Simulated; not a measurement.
# YB₁₂: XPS core lines

Cell: a computed structure from the Materials Project (it need not be an observed phase); a hole's nearest image is 5.3 Å away.

Space group Fm-3m (No. 225); a = 7.4915 Å.

```csv
site,Wyckoff,site symmetry,x,y,z
Y1,4a,m-3m,0.0000,0.0000,0.0000
B2,48i,m.m2,0.3311,0.5000,0.3311
```

One atom of each set is listed; the run and its k-mesh use a cell of 13 atoms with edges of 5.30, 5.30, 5.30 Å.

All values are calculated (DFT, PBE, plane waves and PAW, scalar-relativistic, 420 eV cutoff, Γ-centred 6×6×6 k-points, Fermi–Dirac smearing 0.05 eV), not measured.

Each value is a total-energy difference between the cell with one core hole and the ground state (ΔSCF), counted from the Fermi energy. 

Task: Give the Y 3d, B 1s lines of each distinct site.

Result: 

| line | atom | first shell | E_B (eV) | j = l + ½ / j = l − ½ (eV) |
| --- | --- | --- | --- | --- |
| Y 3d | 1 | 24 B at 2.78 Å | 154.9 | 154.1 / 156.1 |
| B 1s | 2 | 5 B at 1.72–1.79 Å; also 2 Y at 2.78 Å | 187.1 | – |

For p, d and f shells E_B is the weighted mean of the two lines, whose splitting comes from the free atom's Dirac orbitals.

Absolute PBE values can be off by an eV or more, and the 3d and 4f lines of heavy atoms by several eV. Multiplets, satellites and widths aren't calculated.

The run behind this (13 atoms in its input) took 84 s (wall time) on one thread of Arm Neoverse V1. The command was `dft run input.yaml --threads 1 --pin off --max-ram 2560MiB --backend cpu --events-out ev --progress --plain --runs-dir out`. The host was shared with other jobs. The program was a development build.
